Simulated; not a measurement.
**Calculated gradients around a point defect for ZnF2 with sulfur replacing F**

Defect: sulfur replacing F, cell charge -1, 24 atoms; a supercell of ZnF2 (space group Pbcn) built from a Materials Project structure (computed, not necessarily an observed phase), with the ions relaxed around the defect (PBE).

```
Zn S F
1.0
     0.00000    5.65624    5.14289
     4.68135    0.00000    5.14289
     4.68135    5.65624    0.00000
Zn S F
8 1 15
Direct
  0.45655 0.29589 0.21593
  0.97307 0.78980 0.70425
  0.54319 0.71037 0.28354
  0.05617 0.21127 0.79469
  0.04913 0.20945 0.28077
  0.54287 0.69969 0.79134
  0.51003 0.27813 0.68715
  0.96023 0.79008 0.20140
  0.89861 0.15178 0.65641
  0.47109 0.60631 0.12985
  0.78317 0.12514 0.12046
  0.30450 0.61644 0.59538
  0.36920 0.21917 0.54188
  0.86324 0.70523 0.04672
  0.39693 0.03925 0.21954
  0.88274 0.55157 0.73942
  0.12082 0.46676 0.28433
  0.58649 0.94908 0.79582
  0.16033 0.27155 0.95593
  0.65204 0.75683 0.46290
  0.70901 0.37358 0.34983
  0.21007 0.86934 0.89298
  0.45815 0.42965 0.89978
  0.04236 0.88362 0.34971
```

Atom numbers follow the list; atoms alike are taken as one site, whose name carries the number of the first.

The defect sits at fractional position (0.8986, 0.1518, 0.6564).

Level of theory: DFT, PBE, plane waves and PAW, scalar-relativistic, 420 eV cutoff, Γ-centred 3×3×3 k-points, Fermi–Dirac smearing 0.01 eV, cell charge -1.

V_zz is the principal component of the electric field gradient with the largest magnitude, η = (V_xx − V_yy)/V_zz and C_Q = eQV_zz/h.

Moments used: Q(33S) = -69.40 mb; Q(67Zn) = 122.0 mb. A dash for C_Q marks nuclei without such a moment.

The last gradient column comes from a run on the pure host: its own cell of 12 atoms at the same lattice, PBE, 6×5×5 k-points, ions relaxed with PBE. Small differences can come from the two k-meshes. Its pressure is 6 GPa.

(1) List the sites by distance from the defect with their parameters.

## Answers

(1) The run is not spin-polarised.

```tsv
site	atoms alike	distance (Å)	V_zz (10²¹ V/m²)	η	C_Q (MHz)	V_zz (η) in the pure host
S	1	0.00	3.65	0.96	-6.12	F -8.62 (0.60)
Zn2	1	2.20	-7.38	0.34	-21.8	-0.97 (0.11)
Zn4	1	2.21	-6.00	0.46	-17.7	-0.97 (0.11)
Zn5	1	2.23	-7.66	0.11	-22.6	-0.97 (0.11)
Zn7	1	2.54	2.13	0.51	6.29	-0.97 (0.11)
F23	1	2.81	-9.45	0.39	–	-8.62 (0.60)
Zn3	1	4.24	-2.45	0.34	-7.22	-0.97 (0.11)
F10	1	4.35	-8.25	0.66	–	-8.62 (0.60)
```

The nearest sites are listed, then the nearest (where missing) and the farthest of each element: 8 of 24 sites, with |V_zz| up to 8.92 on the others.

Against the pure host, among the host's own atoms, the gradient tensor moves most on Zn2 at 2.20 Å, by 7.78 along its most changed direction (V_zz from -0.97 to -7.38, now along another axis); on F10, the farthest listed (4.35 Å), it moves by 1.10. On Zn2, Zn4 and Zn7 the largest value lies along another axis than in the host, so the two V_zz can't be compared directly.

The impurity has 4 Zn at 2.20–2.54 Å. It stands 0.5 Å off the host's site.

The defect repeats with the cell of 24 atoms, so it feels its images. Zn3 lies about as near to a second image as to the first, so V_zz and η there (zeros too) aren't those beside a lone defect. A uniform background compensates the cell's charge. The cell keeps the host's lattice, and with the defect in it the PBE pressure is 11 GPa (in a charged cell this depends on the convention for the mean potential). Where η is near 1 the sign of V_zz means little.

The relaxation (6 steps) took 6.3 min of wall time (6.3 min of CPU time) and 0.83 GiB at its peak, on 1 thread of Arm Neoverse V1 (aarch64; 8 cores open to the job, memory cap 3.0 GiB, no GPU), a shared host with a load of 0.2 a core.
